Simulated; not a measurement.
The system is TiNi.

```
Ni Ti
1.0
     2.98807    0.00000    0.00000
     0.00000    2.98807    0.00000
     0.00000    0.00000    2.98807
Ni Ti
1 1
Direct
  0.00000 0.00000 0.00000
  0.50000 0.50000 0.50000
```

The cell comes from a database or a generator and needn't be the stable form of this composition.

Alike in all runs: program unnamed; functional PBE; potentials or basis built-in PAW; cutoff 420 eV (not typed: the program's choice for these potentials); k mesh 7 × 7 × 7; occupations fermi-dirac, width 0.05 eV; hubbard terms Ni d U = 4 eV, Ti d U = 6 eV.

The same cell was started in several ways:

| start | free energy over the lowest (meV/atom) | net moment (μB) | site or absolute moments (μB) | gap |
| --- | --- | --- | --- | --- |
| non-collinear spin, random start of up to 0.65 μB | 0.0 | 2.00 | absolute 2.02 | none (metal or under the smearing width) |
| non-collinear spin, antiferromagnetic start of up to 1 μB | 2.1 | 2.00 | absolute 2.01 | none (metal or under the smearing width) |
| no spin polarisation | 521.2 | - | - | none (metal or under the smearing width) |

The spin-polarised runs without a constraint all converged, yet they end up to 2 meV/atom apart: a converged run can sit in a state that isn't the lowest. Allowing spin polarisation gains 521 meV/atom. A still lower state may exist.

Caveats: the cell is far from rest, so the order of the states can change on relaxing; the U is typed as a test and isn't derived for this compound; the magnetic or orbital state may not be the lowest (some runs); the starting moments weren't kept (some runs); U without spin polarisation on a metal has little footing (some runs).

Time and hardware: 3 timed runs behind this (PBE+U single point; inputs of 2 atoms) needed 1.1 s to 2.8 min of wall time each, on 2 threads of Arm Neoverse V2. Launch command: `dft run input.yaml --threads 2 --pin off --max-ram 5632MiB --backend cpu --events-out ev --progress --plain --runs-dir out`. The hosts were shared, so the times are rough. The program was a development build.
